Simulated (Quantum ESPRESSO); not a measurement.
TiNb under changes of volume

One of the cells (17.673 Å³/atom); the others are scaled copies at fixed shape and fractional positions:

```
Nb Ti
1.0
     1.64100   -2.31805    0.00000
     1.64100    2.31805    0.00000
     0.00000    0.00000    4.64595
Nb Ti
1 1
Direct
  0.00000 0.00000 0.00000
  0.50000 0.50000 0.50000
```

The cell comes from a database or a generator and needn't be the stable form of this composition.

```yaml
Program: Quantum ESPRESSO 7.5
Functional: LDA
Potentials_or_basis: GBRV 1.5 LDA
Cutoff: 612 eV
Density_cutoff: 4898 eV
k_mesh: 10 × 10 × 6
Occupations: fermi-dirac, width 0.05 eV
Spin: no spin polarisation
```

```csv
volume (Å³/atom),energy over the lowest point (meV/atom),pressure (GPa)
16.612,0.00,-2.0
16.966,?,?
17.319,21.46,-7.7
17.673,41.00,-10.1
18.026,65.69,-12.4
18.380,95.07,-14.4
18.733,128.75,-16.2
```

Task: What does the run at 16.966 Å³/atom give?

Result: Energy over the lowest point 7.60 meV/atom; pressure -5.0 GPa.

Worked out: A Birch-Murnaghan fit of order 3 (a polynomial in V^(-2/3)) to the other rows has its minimum at 16.40 Å³/atom, just outside them, with B0 = V·E''(V) = 152 GPa and B' = 3.3 at fixed shape and positions, which overstates the stiffness. It gives 7.64 meV/atom at 16.966 Å³/atom, against the run's 7.60, and -dE/dV = -4.9 GPa, against -5.0.

Energies are extrapolated to zero smearing.

Time and hardware: 7 timed runs behind this (LDA single point; inputs of 2 atoms) needed 28 to 34 s of wall time each (median 32 s), on 2 MPI ranks of Arm Neoverse V2. Launch command: `OMP_NUM_THREADS=1 mpirun -n 2 pw.x -nk 2 -in pw.in > pw.out`. The hosts were shared with other jobs.
